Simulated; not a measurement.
CdSnAs2:

```
Sn Cd As
1.0
    -3.07305    3.07305    6.02116
     3.07305   -3.07305    6.02116
     3.07305    3.07305   -6.02116
Sn Cd As
2 2 4
Direct
  0.50000 0.50000 0.00000
  0.25000 0.75000 0.50000
  0.75000 0.25000 0.50000
  0.00000 0.00000 0.00000
  0.87500 0.37964 0.00464
  0.12964 0.12500 0.50464
  0.37500 0.87036 0.99536
  0.62036 0.62500 0.49536
```

The cell is a database's computed one.

```yaml
Program: an electronic-structure code
Task: relaxation of cell and atoms
Functional: PBEsol
Dispersion: D3(BJ)-ATM
Potentials_or_basis: built-in PAW
Cutoff: "420 eV (not typed: the program's choice for these potentials)"
k_mesh: 6 × 6 × 6
Occupations: fermi-dirac, width 0.05 eV
Spin: no spin polarisation
```

At the start: volume 28.43 Å³/atom.

Where does the relaxation end?

It ends after 5 steps and the volume is 27.15 Å³/atom (-4.5 %); space group I-42d (No. 122, to 0.05 Å).

The path:
| step | energy change (eV) | largest force (eV/Å) | volume (Å³) |
| --- | --- | --- | --- |
| 1 | 0.0000 | 0.1525 | 227.45 |
| 2 | -0.0630 | 0.0898 | 211.74 |
| 3 | -0.0901 | 0.0125 | 217.69 |
| 4 | -0.0904 | 0.0014 | 217.22 |
| 5 | -0.0885 | 0.0016 | 217.22 |

Final structure:
```xyz
8
Lattice="-3.0230 3.0230 5.9424 3.0230 -3.0230 5.9424 3.0230 3.0230 -5.9424" Properties=species:S:1:pos:R:3 pbc="T T T"
Sn    0.0000    0.0000    5.9424
Sn    3.0230    0.0000    2.9712
Cd    0.0000    3.0230    2.9712
Cd    0.0000    0.0000    0.0000
As   -1.5083    1.5115    7.4280
As    1.5115    1.5147   -1.4856
As    4.5313    1.5115    1.4856
As    1.5115    1.5083    4.4568
```

Caveat: the plane-wave basis is chosen anew once the cell has moved, so the energies of steps on either side of that aren't comparable; the PAW data sets come from PBE, with cores solved anew for the run's functional, which leaves a small shift of forces and pressure.

Run time: the run behind this (8 atoms in its input) took 64 s of wall time on 4 threads of Arm Neoverse V2, with a peak memory of 0.94 GiB. The command was `dft run input.yaml --threads 4 --pin off --max-ram 11264MiB --backend cpu --events-out ev --progress --plain --runs-dir out`. The host was shared, so the time is rough. The program was a development build.
